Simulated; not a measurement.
# Quadrupolar parameters in KBaYSi2O7

The cell is a Materials Project structure (computed, not necessarily an observed phase), atoms as given.

```yaml
crystal:
  lattice:
    - [9.88554, 0.00000, 0.00000]
    - [0.00000, 5.78733, 0.00000]
    - [-6.53864, 0.00000, 12.83535]
  atoms:
    - { symbol: K, position: [0.99350, 0.76386, 0.36169] }
    - { symbol: K, position: [0.00650, 0.26386, 0.13831] }
    - { symbol: K, position: [0.99350, 0.73614, 0.86169] }
    - { symbol: K, position: [0.00650, 0.23614, 0.63831] }
    - { symbol: Ba, position: [0.46515, 0.26901, 0.32831] }
    - { symbol: Ba, position: [0.46515, 0.23099, 0.82831] }
    - { symbol: Ba, position: [0.53485, 0.73099, 0.67169] }
    - { symbol: Ba, position: [0.53485, 0.76901, 0.17169] }
    - { symbol: Y, position: [0.26052, 0.24048, 0.02119] }
    - { symbol: Y, position: [0.73948, 0.75952, 0.97881] }
    - { symbol: Y, position: [0.26052, 0.25952, 0.52119] }
    - { symbol: Y, position: [0.73948, 0.74048, 0.47881] }
    - { symbol: Si, position: [0.67352, 0.22834, 0.62138] }
    - { symbol: Si, position: [0.17111, 0.74497, 0.64609] }
    - { symbol: Si, position: [0.82889, 0.25503, 0.35391] }
    - { symbol: Si, position: [0.17111, 0.75503, 0.14609] }
    - { symbol: Si, position: [0.32648, 0.77166, 0.37862] }
    - { symbol: Si, position: [0.32648, 0.72834, 0.87862] }
    - { symbol: Si, position: [0.82889, 0.24497, 0.85391] }
    - { symbol: Si, position: [0.67352, 0.27166, 0.12138] }
    - { symbol: O, position: [0.74187, 0.99930, 0.84913] }
    - { symbol: O, position: [0.51965, 0.24231, 0.63798] }
    - { symbol: O, position: [0.29889, 0.46499, 0.90790] }
    - { symbol: O, position: [0.99121, 0.76027, 0.06453] }
    - { symbol: O, position: [0.48035, 0.74231, 0.86202] }
    - { symbol: O, position: [0.70111, 0.53501, 0.09210] }
    - { symbol: O, position: [0.74187, 0.50070, 0.34913] }
    - { symbol: O, position: [0.17815, 0.79689, 0.76365] }
    - { symbol: O, position: [0.32324, 0.58052, 0.46060] }
    - { symbol: O, position: [0.00879, 0.26027, 0.43547] }
    - { symbol: O, position: [0.17815, 0.70311, 0.26365] }
    - { symbol: O, position: [0.25813, 0.49930, 0.65087] }
    - { symbol: O, position: [0.82185, 0.29689, 0.73635] }
    - { symbol: O, position: [0.67676, 0.08052, 0.03940] }
    - { symbol: O, position: [0.73647, 0.46155, 0.87307] }
    - { symbol: O, position: [0.26353, 0.96155, 0.62693] }
    - { symbol: O, position: [0.29889, 0.03501, 0.40790] }
    - { symbol: O, position: [0.70111, 0.96499, 0.59210] }
    - { symbol: O, position: [0.32324, 0.91948, 0.96060] }
    - { symbol: O, position: [0.26353, 0.53845, 0.12693] }
    - { symbol: O, position: [0.82185, 0.20311, 0.23635] }
    - { symbol: O, position: [0.73647, 0.03845, 0.37307] }
    - { symbol: O, position: [0.25813, 0.00070, 0.15087] }
    - { symbol: O, position: [0.67676, 0.41948, 0.53940] }
    - { symbol: O, position: [0.51965, 0.25769, 0.13798] }
    - { symbol: O, position: [0.48035, 0.75769, 0.36202] }
    - { symbol: O, position: [0.99121, 0.73973, 0.56453] }
    - { symbol: O, position: [0.00879, 0.23973, 0.93547] }
```

Atom numbers follow the list; atoms alike are taken as one site, whose name carries the number of the first.

Method: Kohn–Sham DFT, PBE, plane waves and PAW, scalar-relativistic, 420 eV cutoff, Γ-centred 3×4×2 k-points, Fermi–Dirac smearing 0.02 eV.

V_zz is the principal component of the electric field gradient with the largest magnitude, η = (V_xx − V_yy)/V_zz and C_Q = eQV_zz/h. Directions are in the Cartesian axes of the cell vectors above, for the atom listed; none is given where the gradient is under 0.02 or η is above 0.95.

**Question.** Which values are expected at the nuclei?

**Answer.** 

| site | first atom | first shell | V_zz (10²¹ V/m²) | η | direction of V_zz (x, y, z) |
| --- | --- | --- | --- | --- | --- |
| K | 1 | 9 O at 2.79–3.19 Å; also 1 Si at 3.19 Å | -1.76 | 0.81 | 0.89 0.15 -0.43 |
| Ba | 5 | 9 O at 2.75–3.09 Å; also 1 O at 3.36 Å | -6.69 | 0.30 | 0.61 0.76 0.20 |
| Y | 9 | 6 O at 2.22–2.34 Å | -1.99 | 0.65 | 0.94 -0.34 0.06 |
| Si13 | 13 | 4 O at 1.63–1.69 Å | 2.48 | 0.18 | 0.46 0.19 0.87 |
| Si14 | 14 | 4 O at 1.63–1.69 Å | 2.53 | 0.36 | -0.42 0.09 0.90 |
| O21 | 21 | 1 Si at 1.65 Å; also 1 Y at 2.34 Å, 1 K at 2.85 Å, 2 Ba at 2.90–2.94 Å | 4.89 | 0.06 | 0.53 0.84 0.03 |
| O22 | 22 | 1 Si at 1.65 Å; also 1 Y at 2.34 Å, 3 Ba at 2.86–3.03 Å | 4.67 | 0.18 | 0.99 -0.06 -0.14 |
| O23 | 23 | 1 Si at 1.64 Å, 1 Y at 2.25 Å, angle 146°; also 1 Ba at 2.75 Å, 1 K at 3.19 Å | 4.54 | 0.10 | 0.29 0.93 -0.23 |
| O24 | 24 | 1 Si at 1.63 Å, 1 Y at 2.22 Å, angle 170°; also 3 K at 2.94–3.08 Å | 4.83 | 0.16 | 0.80 -0.02 0.60 |
| O28 | 28 | 2 Si at 1.69 Å, angle 124°; also 2 K at 2.79–3.13 Å | 7.03 | 0.51 | 0.00 -0.03 1.00 |
| O29 | 29 | 1 Si at 1.63 Å, 1 Y at 2.26 Å, angle 160°; also 1 Ba at 2.93 Å, 1 K at 3.09 Å | 4.63 | 0.10 | 0.39 0.69 -0.61 |
| O35 | 35 | 1 Si at 1.65 Å, 1 Y at 2.29 Å, angle 147°; also 2 Ba at 2.80–3.09 Å, 1 K at 3.06 Å | 4.59 | 0.06 | -0.62 0.78 0.10 |

At O23, O29 and O35 V_zz points along the shorter of its two bonds, to Si (within 4°) in each case. At O21 and O22 V_zz points along its bond to Si (within 3°) in each case. At O24 V_zz points along the line of its two bonds (within 2°).

Without spin–orbit coupling (the program notes it for Ba and Y) the gradients can shift by some per cent, and by up to a factor of two, as the program warns.

The run took 2.2 min of wall time (2.2 min of CPU time) and 2.1 GiB at its peak, on 1 thread of Intel Xeon 6975P-C (Granite Rapids) (x86_64; 16 cores open to the job, memory cap 3.0 GiB, no GPU), a shared host with a load of 1.5 a core.
